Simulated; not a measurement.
PdRh:

```xyz
2
Lattice="1.3792 0.7963 4.4952 -1.3792 0.7963 4.4952 0.0000 -1.5926 4.4952" Properties=species:S:1:pos:R:3 pbc="T T T"
Pd    0.0000    0.0000    0.0000
Rh    0.0000    0.0000    6.7429
```

The cell comes from a database or a generator and needn't be the stable form of this composition.

* Program: an electronic-structure code
* Task: relaxation of cell and atoms
* Functional: PBEsol
* Potentials or basis: built-in PAW
* Cutoff: 420 eV (not typed: the program's choice for these potentials)
* k mesh: 11 × 11 × 11
* Occupations: fermi-dirac, width 0.05 eV
* Spin: no spin polarisation

At the start: volume 14.81 Å³/atom.

How do energy, volume and symmetry change on relaxing?

It ends after 5 steps and the volume is 14.02 Å³/atom (-5.3 %); space group R-3m (No. 166, to 0.05 Å).

Step by step:
| step | energy change (eV) | largest force (eV/Å) | volume (Å³) |
| --- | --- | --- | --- |
| 1 | 0.0000 | 0.0000 | 29.62 |
| 2 | -0.0610 | 0.0000 | 28.23 |
| 3 | -0.0620 | 0.0000 | 28.07 |
| 4 | -0.0620 | 0.0000 | 28.04 |
| 5 | -0.0613 | 0.0000 | 28.04 |

Final structure:
```
Pd Rh
1.0
     1.35249    0.78086    4.42523
    -1.35249    0.78086    4.42523
     0.00000   -1.56172    4.42523
Pd Rh
1 1
Direct
  0.00000 0.00000 0.00000
  0.50000 0.50000 0.50000
```

Caveat: the plane-wave basis is chosen anew once the cell has moved, so the energies of steps on either side of that aren't comparable; the PAW data sets come from PBE, with cores solved anew for the run's functional, which leaves a small shift of forces and pressure.

The PBEsol cell relaxation behind this (2 atoms in its input) took 29 s (wall time) on 2 threads of Intel Xeon at 2.5 GHz (Skylake/Cascade Lake), with a peak memory of 0.42 GiB. Launch command: `dft run input.yaml --threads 2 --pin off --max-ram 5632MiB --backend cpu --events-out ev --progress --plain --runs-dir out`. The host was shared, so the time is rough. The program was a development build.
